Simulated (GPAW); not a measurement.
The system is ScF3.

```xyz
4
Lattice="4.0125 0.0000 0.0000 0.0000 4.0125 0.0000 0.0000 0.0000 4.0125" Properties=species:S:1:pos:R:3 pbc="T T T"
Sc    0.0000    0.0000    0.0000
F     0.0000    0.0000    2.0062
F     0.0000    2.0062    0.0000
F     2.0062    0.0000    0.0000
```

Base run:

```yaml
Program: GPAW 26.7.0
Functional: rSCAN
Potentials_or_basis: GPAW PAW data sets (gpaw-data 1.2.1)
Cutoff: 800 eV
Basis: pw
k_mesh: 6 × 6 × 6
Occupations: fermi-dirac, width 0.05 eV
Spin: no spin polarisation
```

Its results: band gap on the k mesh 7.02 eV, indirect (least direct gap 7.54 eV).

The run is repeated on the same cell with these changes: functional from rSCAN to PBE; basis from pw to fd. What comes out?

Band gap on the k mesh 6.33 eV, indirect (least direct gap 6.85 eV).

Several settings changed at once, so the effect can't be laid on one alone.

Time and hardware: of two timed runs behind this (inputs of 4 atoms), the shorter needed 2.9 min of wall time and the longer 7.7 min, on one thread of AMD EPYC 9R45 (Zen 5) or Intel Xeon Platinum 8488C (Sapphire Rapids). The hosts were shared with other jobs.
